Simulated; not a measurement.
# MgRh: from pressures at one cell to lattice constants

```xyz
2
Lattice="3.0869 0.0000 0.0000 0.0000 3.0869 0.0000 0.0000 0.0000 3.0869" Properties=species:S:1:pos:R:3 pbc="T T T"
Mg    0.0000    0.0000    0.0000
Rh    1.5434    1.5434    1.5434
```

Structure from Materials Project entry mp-1172 (possibly hypothetical), not relaxed further.

Spin polarisation is left out, and whether a magnetic state lies lower isn't shown here.

All-electron LAPW, scalar-relativistic.

Numerical set-up: a Γ-centred 12×12×12 k mesh, Fermi–Dirac smearing of 0.05 eV, basis error target 0.25 meV/atom, no spin polarisation.

With r²SCAN, a Birch–Murnaghan fit over five volumes gives V0 = 14.75 Å³/atom, B0 = 127.7 GPa and B0′ = 4.49. At the listed cell (14.71 Å³/atom) the functionals give these pressures:

| functional | P (GPa) |
| --- | --- |
| r²SCAN | 0.37 |
| LDA | -4.96 |
| PBEsol | -0.55 |
| PBE | 4.18 |

(1) Taking the stiffness at this cell, B = B0 + B0′P = 129.3 GPa, to hold for all functionals, estimate each one's zero-pressure volume for this shape.

(2) A second LDA run at V/V(cell) = 0.96 gives 0.31 GPa. Use both LDA points to improve its estimate.

(3) A second PBEsol run at V/V(cell) = 1.04 gives -5.05 GPa. Use both PBEsol points to improve its estimate.

Answers

(1) Murnaghan's form from the cell, V0 = V (1 − B0′P/B)^(−1/B0′), gives LDA 14.20, PBEsol 14.64, PBE 15.23 Å³/atom, against 14.75 for r²SCAN; in length, LDA -1.3 %, PBEsol -0.2 %, PBE +1.1 % from r²SCAN. Each functional's own stiffness differs, by 20 to 30 % at times, and the shifts of volume are uncertain by as much.

(2) The mean modulus over that step is −ΔP/Δln V = 129 GPa. A Murnaghan curve with the same B0′ through both points has B0 = 140 GPa and V0 = 14.15 Å³/atom, which replaces the first estimate of 14.20.

(3) The mean modulus over that step is −ΔP/Δln V = 115 GPa. A Murnaghan curve with the same B0′ through both points has B0 = 127 GPa and V0 = 14.64 Å³/atom, which confirms the first estimate of 14.64.

Time and hardware: 10 timed runs behind this (inputs of 2 atoms) needed 20 to 32 s of wall time each (median 25 s), on one thread of Arm Neoverse V1 (where recorded). Some hosts were shared, so the times are rough. The program was a development build.
